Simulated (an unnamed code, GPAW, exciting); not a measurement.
# MgSi: programs and potentials compared

```
Si Mg
1.0
     4.44475    0.00000    0.00000
     0.00000    3.61767    0.00000
    -1.83150    0.00000    4.79113
Si Mg
2 2
Direct
  0.87654 0.75000 0.84686
  0.12346 0.25000 0.15314
  0.34058 0.25000 0.71652
  0.65942 0.75000 0.28348
```

The cell comes from a database or a generator and needn't be the stable form of this composition.

Alike in all runs: task single point; functional PBEsol; k mesh 7 × 7 × 6; occupations fermi-dirac, width 0.05 eV; no spin polarisation; no spin-orbit coupling. Pressure is positive in compression and, in plane waves, holds the error of the finite cutoff.

```csv
program and potentials,plane-wave cutoff (eV),notes,pressure (GPa),largest force (eV/Å)
"exciting, all-electron LAPW+lo, shipped species files, valence relativity iora*",-,-,-,0.077
"GPAW, PAW data sets generated for this functional",800,-,?,?
"unnamed code, all-electron LAPW, scalar-relativistic",-,-,-1.18,0.088
```

Q: Estimate from the other rows what the run with GPAW, PAW data sets generated for this functional gave.

A: Pressure -1.06 GPa; largest force 0.074 eV/Å. The other rows, which needn't bracket it: pressure -1.18; largest force 0.077 to 0.088.

Wall times with 4 atoms in the input: PBEsol single point in the unnamed code, 16 s on 2 threads of AMD EPYC 7R43 (Zen 3). Each time covers all that its run computed. The hosts were shared with other jobs. The unnamed code was a development build.
